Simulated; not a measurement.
**SrHI: the band gap up the ladder of functionals**

An exercise on one series of results from a longer session: the logs are not shown, and one member is left open.

The runs shown are made with an electronic-structure code. PAW datasets, plane waves. (Simulation; spin polarisation is off.)

## Starting point

The cell was relaxed beforehand with r2SCAN+rVV10.

It is tetragonal, P4/nmm (No. 129); a = 4.303 Å, c = 8.375 Å in the conventional setting, 25.84 Å³ an atom. Sr has 4 H at 2.51 Å and 4 I at 3.38 Å; H has 4 Sr at 2.51 Å and 4 I at 3.52 Å; I has 4 Sr at 3.38 Å and 4 H at 3.52 Å.

Coordinates:

```cif
data_structure
_symmetry_space_group_name_H-M 'P4/nmm:1'
_symmetry_Int_Tables_number 129
_cell_length_a 4.3028
_cell_length_b 4.3028
_cell_length_c 8.3749
_cell_angle_alpha 90.000
_cell_angle_beta 90.000
_cell_angle_gamma 90.000
_cell_volume 155.05
loop_
_atom_site_label
_atom_site_type_symbol
_atom_site_symmetry_multiplicity
_atom_site_Wyckoff_symbol
_atom_site_fract_x
_atom_site_fract_y
_atom_site_fract_z
_atom_site_occupancy
Sr1 Sr 2 c 0.00000 0.50000 0.15513 1
H1 H 2 a 0.50000 0.50000 0.00000 1
I1 I 2 c 0.00000 0.50000 0.66773 1
```

The first run:

Contents of input.yaml:

```yaml
crystal:
  lattice:
    - [4.3027579461, 0.0, 0.0]
    - [0.0, 4.3027579461, 0.0]
    - [0.0, 0.0, 8.3749201907]
  atoms:
    - { symbol: Sr, position: [0.0, 0.5, 0.1551349287] }
    - { symbol: Sr, position: [0.5, 0.0, 0.8448650713] }
    - { symbol: H, position: [0.5, 0.5, 0.0] }
    - { symbol: H, position: [0.0, 0.0, 0.0] }
    - { symbol: I, position: [0.0, 0.5, 0.6677258827] }
    - { symbol: I, position: [0.5, 0.0, 0.3322741173] }
kpoints:
  mp_grid: { grid: [6, 6, 4] }
  band_path:
    path:
      - [[0.0, 0.0, 0.0], [-1.016221074631e-51, 0.5, 0.0], [0.5, 0.5, 0.0], [0.0, 0.0, 0.0], [0.0, 0.0, 0.5], [-1.016221074631e-51, 0.5, 0.5], [0.5, 0.5, 0.5], [0.0, 0.0, 0.5]]
      - [[-1.016221074631e-51, 0.5, 0.0], [-1.016221074631e-51, 0.5, 0.5]]
      - [[0.5, 0.5, 0.0], [0.5, 0.5, 0.5]]
    npoints: 10
hamiltonian:
  xc: pbe
scf:
  occupations: { method: fermi_dirac, width: 0.02 }
  n_extra_bands: 5
output:
  forces: true
  stress: true
  eigenvalues: true
```

Command:

```
$ dft run input.yaml --threads 2 --pin off --max-ram 29491MiB --backend cpu --events-out ev --progress --plain --runs-dir out
```

Steps of the session up to this table: PBE band path; Single point with r2SCAN; HSE06; Single point with PBE+SOC; PBE0; Single point with LDA; Single point with DDH-PBE0; Single point with r2SCANh.

One of the session's tables, all rows but one given; the rest of the session is left out.

```
   level  gap (eV)
     PBE      3.15
  r2SCAN      3.71
   HSE06      4.09
 PBE+SOC         ?
    PBE0      4.79
     LDA      2.89
DDH-PBE0      4.64
 r2SCANh      4.27
```

Estimate the missing values for PBE+SOC.

The run gave: gap (eV): 3.01. In the column «gap (eV)» it lies between LDA (2.89) and PBE (3.15).

Meshes: PBE 6×6×4, r2SCAN 6×6×4, HSE06 4×4×2, PBE+SOC 6×6×4, PBE0 4×4×2, LDA 6×6×4, DDH-PBE0 4×4×2, r2SCANh 4×4×2

What this shows: The gap runs from 2.89 eV (LDA) to 4.79 eV (PBE0). Against HSE06, PBE is short by 0.94 eV, at 77 % of it, and r2SCAN 91 %. PBE0 lies 0.69 eV above HSE06, which differs from it by screening the long-range exchange.

To keep in mind: Warnings in the runs' records: stress scf threshold loose, stress exchange threshold loose.

Time and hardware: 8 timed runs behind this (inputs of 6 atoms) took 4.5 s to 2.6 min of wall time each (median 69 s), on 2 threads of AMD EPYC 7R13 (Zen 3), plus one NVIDIA H100 GPU for 5 of the runs. Among them: LDA single point, 4.5 s on 2 threads; PBE band structure, 7.6 s on 2 threads; r2SCAN single point, 7.8 s on 2 threads; r2SCANh single point, 76 s on one NVIDIA H100 GPU, with 2 threads; HSE06 single point, 90 s on one NVIDIA H100 GPU, with 2 threads; PBE0 single point, 2.6 min on one NVIDIA H100 GPU, with 2 threads. Each time covers all that its run computed. The hosts were shared with other jobs. The program was a development build.
